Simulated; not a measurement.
# Li3Sb: pressure against volume

An exercise on one series of results from a longer session: the logs are not shown, and one member is left open.

Program: an electronic-structure code. Level of theory: DFT LDA, scalar-relativistic. These are calculated values, not measurements.

**The system as given**

It takes space group Fm-3m (No. 225, cubic). Conventional cell: a = 6.559 Å, b = 6.559 Å, c = 6.559 Å, α = 90.00°, β = 90.00°, γ = 90.00°. Around Li (site symmetry m-3m) lie 8 Li at 2.84 Å. Li (site symmetry -43m) is surrounded by 4 Li at 2.84 Å and 4 Sb at 2.84 Å. Sb (site symmetry m-3m) is surrounded by 8 Li at 2.84 Å.

As a file:

```xyz
4
Lattice="0.0000 3.2795 3.2795 3.2795 0.0000 3.2795 3.2795 3.2795 0.0000" Properties=species:S:1:pos:R:3 pbc="T T T"
Li    3.2795    3.2795    3.2795
Li    1.6398    1.6398    1.6398
Li    4.9192    4.9192    4.9192
Sb    0.0000    0.0000    0.0000
```

The structure is an experimental refinement, used without relaxation.

Atoms are numbered in the order of the input: Li1, Li2, Li3, Sb4.

Set-up of the first run:

Input file input.yaml:

```yaml
crystal:
  lattice:
    - [0.0, 3.2125526435, 3.2125526435]
    - [3.2125526435, 0.0, 3.2125526435]
    - [3.2125526435, 3.2125526435, 0.0]
  atoms:
    - { symbol: Li, position: [0.5, 0.5, 0.5] }
    - { symbol: Li, position: [0.25, 0.25, 0.25] }
    - { symbol: Li, position: [0.75, 0.75, 0.75] }
    - { symbol: Sb, position: [0.0, 0.0, 0.0] }
kpoints:
  mp_grid: { grid: [11, 11, 11] }
  band_path:
    path:
      - [0.0, 0.0, 0.0]
      - [0.5, 0.0, 0.5]
      - [0.625, 0.25, 0.625]
      - [0.375, 0.375, 0.75]
      - [0.0, 0.0, 0.0]
      - [0.5, 0.5, 0.5]
      - [0.5, 0.25, 0.75]
      - [0.5, 0.0, 0.5]
    npoints: 5
scf:
  occupations: { method: fermi_dirac, width: 0.08 }
hamiltonian:
  xc: lda
  pseudopotentials: { kind: all_electron, lapw: { basis_error: 0.0005 } }
output:
  forces: true
  stress: true
  eigenvalues: true
```

The run is started by

```sh
dft run input.yaml --threads 1 --pin off --max-ram 4096MiB --backend cpu --events-out ev --progress --plain --runs-dir out
```

Among the steps run: Volume × 0.94, LAPW; Volume × 0.94, PAW; Volume × 0.94, crystal datasets; Volume × 0.98, LAPW; Volume × 0.98, PAW; Volume × 0.98, crystal datasets; Volume × 1.01, LAPW; Volume × 1.01, PAW; Volume × 1.01, crystal datasets; Volume × 1.04, LAPW; Volume × 1.04, PAW; Volume × 1.04, crystal datasets.

One of the session's tables, all rows but one given; the rest of the session is left out.

| method | volume (Å³/atom) | pressure (GPa) | gap on the k mesh (eV) |
| --- | --- | --- | --- |
| LAPW | 16.578 | -0.72 | 0.80 |
| LAPW | 17.283 | -2.03 | 0.78 |
| LAPW | 17.636 | -2.59 | 0.77 |
| LAPW | 17.812 | -2.85 | 0.76 |
| LAPW | 18.341 | -3.55 | 0.75 |
| PAW | 16.578 | ? | ? |
| PAW | 17.283 | -2.05 | 0.78 |
| PAW | 17.636 | -2.61 | 0.77 |
| PAW | 17.812 | -2.87 | 0.76 |
| PAW | 18.341 | -3.56 | 0.75 |
| crystal datasets | 16.578 | -0.72 | 0.80 |
| crystal datasets | 17.283 | -2.03 | 0.78 |
| crystal datasets | 17.636 | -2.59 | 0.77 |
| crystal datasets | 17.812 | -2.85 | 0.76 |
| crystal datasets | 18.341 | -3.55 | 0.75 |

**Question.** Estimate the row for PAW, 16.578.

As computed: pressure (GPa): -0.74; gap on the k mesh (eV): 0.80. In the column «pressure (GPa)» it lies between crystal datasets, 17.283 (-2.03) and LAPW, 16.578 (-0.72).

To keep in mind: Warnings in the runs' records: gradients without spin orbit, crystal datasets made.

Run times: 15 timed runs behind this (inputs of 4 atoms) took 2.4 to 20 s of wall time each (median 4 s), on one thread of Intel Xeon 6975P-C (Granite Rapids). The hosts were shared with other jobs. The program was a development build.
